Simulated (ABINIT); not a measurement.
# ZnSe (Stilleite) (F-43m) in ABINIT: settings compared, part 2 of 2

ABINIT 10.8.3 (patched build). Earlier steps stand in the parts before.

## Step 4: Equation of state, LDA

File run.abi:

```
# Datasets: one volume each
ndtset 7
getwfk -1
scalecart1 3*0.9795861087
scalecart2 3*0.9864848297
scalecart3 3*0.9932883884
scalecart4 3*1.0000000000
scalecart5 3*1.0066227096
scalecart6 3*1.0131594038
scalecart7 3*1.0196128224

# Pseudopotentials
pp_dirpath "./"
pseudos "Se.LDA_PW-JTH.xml, Zn.LDA_PW-JTH.xml"

# Structure
acell 4.0075983931 4.0075983931 4.0075983931 Angstrom
rprim
     0.0000000000     0.7071067812     0.7071067812
     0.7071067812     0.0000000000     0.7071067812
     0.7071067812     0.7071067812     0.0000000000
ntypat 2
znucl 34 30
natom 2
typat 1 2
xred
     0.7500000000     0.7500000000     0.7500000000
     0.0000000000     0.0000000000     0.0000000000

# Plane-wave basis
ecut 20.0
pawecutdg 40.0

# k points
kptopt 1
ngkpt 8 8 8
nshiftk 1
shiftk 0.0 0.0 0.0

# Exchange and correlation
ixc 7

# Bands and occupations
nband 13
occopt 3
tsmear 0.05 eV

# SCF cycle
nstep 100
tolvrs 1.0e-9

# Output
iomode 3
prtwf 1
prtden 0
prteig 0
prtebands 0
enunit 2
```

Potentials or basis: JTH PAW LDA v2.0.

Launch:

```console
$ abinit run.abi > log 2>&1
```

run.abo:

```text
.Version 10.8.3 of ABINIT
 DATASET    1 : space group F-4 3 m (#216); Bravais cF (face-center cubic)
================================================================================
 Values of the parameters that define the memory need for DATASET  1.
     intxc =       0    ionmov =       0      iscf =      17    lmnmax =      18
     lnmax =       6     mgfft =      30  mpssoang =       3    mqgrid =    3001
     natom =       2  nloc_mem =       2    nspden =       1   nspinor =       1
    nsppol =       1      nsym =      24    n1xccc =       1    ntypat =       2
    occopt =       3   xclevel =       1
       mpw =        1249          nfft =       27000          nkpt =          29
 PAW method is used; the additional fine FFT grid is defined by:
   mgfftf=        45    nfftf =     91125
================================================================================
================================================================================
[... 71 lines left out ...]
 DATASET    7 : space group F-4 3 m (#216); Bravais cF (face-center cubic)
================================================================================
 Values of the parameters that define the memory need for DATASET  7.
     intxc =       0    ionmov =       0      iscf =      17    lmnmax =      18
     lnmax =       6     mgfft =      32  mpssoang =       3    mqgrid =    3001
     natom =       2  nloc_mem =       2    nspden =       1   nspinor =       1
    nsppol =       1      nsym =      24    n1xccc =       1    ntypat =       2
    occopt =       3   xclevel =       1
       mpw =        1405          nfft =       32768          nkpt =          29
 PAW method is used; the additional fine FFT grid is defined by:
[... 1546 lines left out ...]
            acell      7.5732633856E+00  7.5732633856E+00  7.5732633856E+00 Bohr
           etotal1    -7.4243675952E+01
           etotal2    -7.4243646848E+01
           etotal3    -7.4243326274E+01
           etotal4    -7.4242742186E+01
           etotal5    -7.4241926227E+01
           etotal6    -7.4240894159E+01
           etotal7    -7.4239675427E+01
            fcart1    -3.0075977281E-31 -1.0025325760E-31  5.0126628802E-31
                       3.0075977281E-31  1.0025325760E-31 -5.0126628802E-31
            fcart2     3.9820865175E-31  3.5443486590E-48 -3.9820865175E-31
                      -3.9820865175E-31 -3.5443486590E-48  3.9820865175E-31
            fcart3    -1.1864433288E-30  3.9548110961E-31  3.9548110961E-31
                       1.1864433288E-30 -3.9548110961E-31 -3.9548110961E-31
            fcart4    -3.9282679400E-31 -3.9282679400E-31  1.1784803820E-30
                       3.9282679400E-31  3.9282679400E-31 -1.1784803820E-30
            fcart5     7.8048466473E-31  7.8048466473E-31 -2.3414539942E-30
                      -7.8048466473E-31 -7.8048466473E-31  2.3414539942E-30
[... 38 lines left out ...]
                       0.0000000000E+00  0.0000000000E+00  0.0000000000E+00
           xangst1     4.1639266724E+00  4.1639266724E+00  4.1639266724E+00
                       0.0000000000E+00  0.0000000000E+00  0.0000000000E+00
           xangst2     4.1932510657E+00  4.1932510657E+00  4.1932510657E+00
                       0.0000000000E+00  0.0000000000E+00  0.0000000000E+00
           xangst3     4.2221709527E+00  4.2221709527E+00  4.2221709527E+00
                       0.0000000000E+00  0.0000000000E+00  0.0000000000E+00
           xangst4     4.2507000001E+00  4.2507000001E+00  4.2507000001E+00
                       0.0000000000E+00  0.0000000000E+00  0.0000000000E+00
           xangst5     4.2788511518E+00  4.2788511518E+00  4.2788511518E+00
                       0.0000000000E+00  0.0000000000E+00  0.0000000000E+00
           xangst6     4.3066366779E+00  4.3066366779E+00  4.3066366779E+00
                       0.0000000000E+00  0.0000000000E+00  0.0000000000E+00
           xangst7     4.3340682243E+00  4.3340682243E+00  4.3340682243E+00
                       0.0000000000E+00  0.0000000000E+00  0.0000000000E+00
             xred      7.5000000000E-01  7.5000000000E-01  7.5000000000E-01
                       0.0000000000E+00  0.0000000000E+00  0.0000000000E+00
 Calculation completed.
```

What came out:

| Property | Result |
| --- | --- |
| Equilibrium volume | 21.57 Å³/atom |
| Bulk modulus | 71 GPa |
| Pressure derivative of the bulk modulus | 4.1 |

Energy against volume, from the lowest point:
| volume (Å³/atom) | energy (meV/atom) |
| --- | --- |
| 21.391 | 0.00 |
| 21.846 | 0.40 |
| 22.301 | 4.76 |
| 22.757 | 12.70 |
| 23.212 | 23.81 |
| 23.667 | 37.85 |
| 24.122 | 54.43 |

Caveat: the cutoff is too short for stress, so the log's stress isn't used; pressures at fixed basis lie under the slope of the energies. Zero-point motion and thermal expansion aren't in these numbers.

## Step 5: Band structure, OLYP

File run.abi:

```
ndtset 2

pp_dirpath "./"
pseudos "Se.GGA_PBE-JTH.xml, Zn.GGA_PBE-JTH.xml"

acell 3*1.0 Angstrom
rprim
     0.0000000000     2.8338000000     2.8338000000
     2.8338000000     0.0000000000     2.8338000000
     2.8338000000     2.8338000000     0.0000000000
ntypat 2
znucl 34 30
natom 2
typat 1 2
xred
     0.7500000000     0.7500000000     0.7500000000
     0.0000000000     0.0000000000     0.0000000000

ecut 20.0
pawecutdg 40.0

ixc -110131

occopt 3
tsmear 0.00183747

nstep 100

iomode 3
prtwf 0
prteig 0
prtebands 0
enunit 1
prtden1 1

kptopt1 1
ngkpt1 8 8 8
nshiftk1 1
shiftk1 0.0 0.0 0.0
nband1 13
tolvrs1 1.0e-9

iscf2 -2
getden2 1
nband2 17
nbdbuf2 2
tolwfr2 1.0e-12
kptopt2 -9
ndivsm2 5
prteig2 1
prtvol2 -3
kptbounds2
     0.0000000000     0.0000000000     0.0000000000
     0.5000000000     0.0000000000     0.5000000000
     0.5000000000     0.2500000000     0.7500000000
     0.3750000000     0.3750000000     0.7500000000
     0.0000000000     0.0000000000     0.0000000000
     0.5000000000     0.5000000000     0.5000000000
     0.6250000000     0.2500000000     0.6250000000
     0.5000000000     0.2500000000     0.7500000000
     0.5000000000     0.5000000000     0.5000000000
     0.3750000000     0.3750000000     0.7500000000
```

Potentials or basis: JTH PAW PBE v2.0.

Launch:

```console
$ abinit run.abi > log 2>&1
```

It converged, with:

- Free energy: -2016.5687 eV
- Band gap on the k mesh: 1.75 eV, direct
- Valence electrons inside the program's atomic spheres: Se 4.08; Zn 10.77

Levels at the corners of the path, in eV from the valence-band top:
```
point  band 6  band 7  band 8  band 9  band 10  band 11  band 12  band 13
    Γ   -6.31    0.00    0.00    0.00     1.75     6.06     6.06     6.06
    X   -6.11   -4.63   -2.09   -2.09     3.53     3.80    11.26    11.55
    W   -6.00   -4.53   -2.63   -2.50     5.72     5.96     7.34     8.22
    K   -6.03   -4.56   -2.92   -1.72     4.01     5.92     9.53     9.53
    Γ   -6.31    0.00    0.00    0.00     1.75     6.06     6.06     6.06
    L   -6.14   -5.01   -0.83   -0.83     2.92     6.67     6.67     9.27
    U   -6.03   -4.56   -2.92   -1.72     4.01     5.92     9.53     9.53
    W   -6.00   -4.53   -2.63   -2.50     5.72     5.96     7.34     8.22
    L   -6.14   -5.01   -0.83   -0.83     2.92     6.67     6.67     9.27
    K   -6.03   -4.56   -2.92   -1.72     4.01     5.92     9.53     9.53
```

Caveat: the cutoff is too short for stress, so the log's stress isn't used; the PAW data sets were made with another functional, which shifts forces and pressure a little.

## Step 6: Summary

| task | level | potentials or basis | V0 of scaled cells (Å³/atom) | B0 (GPa) |
| --- | --- | --- | --- | --- |
| equation of state | PBE+D3(BJ) | JTH PAW PBE v2.0 | 22.62 | 64 |
| equation of state | revPBE | JTH PAW PBE v2.0 | - | - |
| equation of state | LDA | JTH PAW LDA v2.0 | 21.57 | 71 |
| band structure | OLYP | JTH PAW PBE v2.0 | - | - |

Alike in all rows: no spin polarisation; cell as given; k mesh 8 × 8 × 8; cutoff (eV) 544; smearing fermi-dirac 0.05 eV.

Caveats: pressures at fixed basis lie under the slope of the energies (some runs); the PAW data sets were made with another functional, which shifts forces and pressure a little (some runs); the minimum lies near or beyond the end of the volumes run (some runs).

Absolute energies hang on the potentials; compare differences alone.

## Step 7: Comparison with measurements

Step 5. Against the measured gap of ZnSe, 2.695 eV (an exciton energy, a little under the gap; 300 K; “Alloy Disordering Effects on the Thermal Conductivity and Energy Gap Temperature Dependence of Cd1−xZnxSe Ternary Crystals Grown by the Bridgman Method”, 2023, pmc:10253836), the calculated 1.75 eV is off by -0.94 eV. Spin-orbit coupling on Se is left out. The value is that of OLYP, without temperature or zero-point motion.
